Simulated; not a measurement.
Runs of the program on CuO. The structure is monoclinic, space group Cc (No. 9). Conventional cell: a = 4.689 Å, b = 3.427 Å, c = 5.132 Å, α = 90.00°, β = 99.65°, γ = 90.00°. Around Cu (site symmetry 1) lie 4 O at 1.91 to 2.02 Å. O (site symmetry 1) is surrounded by 4 Cu at 1.91 to 2.02 Å.

| task | level | U | cell | k mesh | cutoff (eV) | points for each segment of the path | hubbard projectors | double counting | mesh quality | gap on the mesh (eV) | pressure (GPa) | V0 of scaled cells (Å³/atom) | relaxed volume (Å³/atom) | B0 (GPa) | largest force (eV/Å) |
| --- | --- | --- | --- | --- | --- | --- | --- | --- | --- | --- | --- | --- | --- | --- | --- |
| band structure | PBEsol | - | as given | 6 × 6 × 3 | 420 | 14 | - | - | coarse | none | -2.6 | - | - | - | 0.73 |
| equation of state | r2SCAN | - | as given | 10 × 10 × 5 | 500 | - | - | - | not flagged | - | - | 10.09 | - | 186 | - |
| band structure | PBEsol+U | Cu d U = 4.5 eV | as given | 10 × 10 × 5 | 420 | 14 | ortho-atomic (the default) | fll (the default) | not flagged | none | -0.6 | - | - | - | (b) |
| relaxation of cell and atoms | LDA | - | relaxed | 10 × 10 × 5 | 420 | - | - | - | not flagged | none | 0.0 | - | 10.27 | - | - |
| band structure | BLYP | - | as given | 6 × 6 × 3 | 420 | 14 | - | - | coarse | none | (c) | - | - | - | 0.76 |
| relaxation of cell and atoms | BLYP+D3(BJ) | - | relaxed | 10 × 10 × 5 | 420 | - | - | - | not flagged | none | 0.0 | - | 10.98 | - | - |
| relaxation of cell and atoms | LDA+U | Cu d U = 5.3 eV | relaxed | 10 × 10 × 5 | 420 | - | ortho-atomic (the default) | fll (the default) | not flagged | none | 0.0 | - | 10.43 | - | - |
| band structure | PBEsol+U | Cu d U = 5.3 eV | as given | 10 × 10 × 5 | 420 | 14 | ortho-atomic (the default) | fll (the default) | not flagged | none | -0.1 | - | - | - | 0.80 |
| band structure | LDA | - | as given | 10 × 10 × 5 | 420 | 14 | - | - | not flagged | none | -9.6 | - | - | - | 0.79 |
| band structure | r2SCAN | - | as given | 6 × 6 × 3 | 500 | 14 | - | - | coarse | none | -1.2 | - | - | - | (a) |
| equation of state | LDA | - | as given | 10 × 10 × 5 | 420 | - | - | - | not flagged | - | - | 9.65 | - | 208 | - |
| phonons | r2SCAN | - | as given | 8 × 8 × 5 | 500 | - | - | - | not flagged | none | - | - | - | - | - |

Alike in all rows: potentials or basis built-in PAW; no spin polarisation; smearing fermi-dirac 0.05 eV.

Estimate the missing entries.

(a) 0.71; (b) 0.78; (c) 12.5.

Caveats: some runs use coarse meshes; the run has no spin polarisation; the PAW data sets come from PBE, with cores solved anew for the run's functional, which leaves a small shift of forces and pressure; semilocal functionals often make such compounds metallic where correlation or magnetic order opens a gap, which also shifts bond lengths (some runs); U without spin polarisation on a metal has little footing (some runs); the plane-wave basis is chosen anew once the cell has moved, so the energies of steps on either side of that aren't comparable (some runs); the cell was scaled at fixed shape and fractional positions, which overstates the stiffness of a crystal with free parameters, most of all of layers and chains (some runs); the potentials were made for another functional, which shifts forces and pressure (some runs).

A k mesh can miss the band edges.

A gap of «none» marks a metal or a gap under the smearing width.

Not every run made on this cell is shown here.

Cost: 12 timed runs behind this took 8 s to 8.5 min of wall time each (median 42 s), on 2 threads of Arm Neoverse V1 or Arm Neoverse V2. Of these: PBEsol band structure (4 atoms), 8 s; r2SCAN band structure (4 atoms), 16 s; LDA band structure (4 atoms), 18 s; r2SCAN equation of state (4 atoms), 2.3 min; BLYP+D3(BJ) cell relaxation (4 atoms), 3.7 min; r2SCAN phonon run, 8.5 min. Launch command of the longest: `dft run input.yaml --threads 2 --pin off --max-ram 5632MiB --backend cpu --events-out ev --progress --plain --runs-dir out`. This isn't a like-for-like benchmark. The hosts were shared with other jobs. The program was a development build.
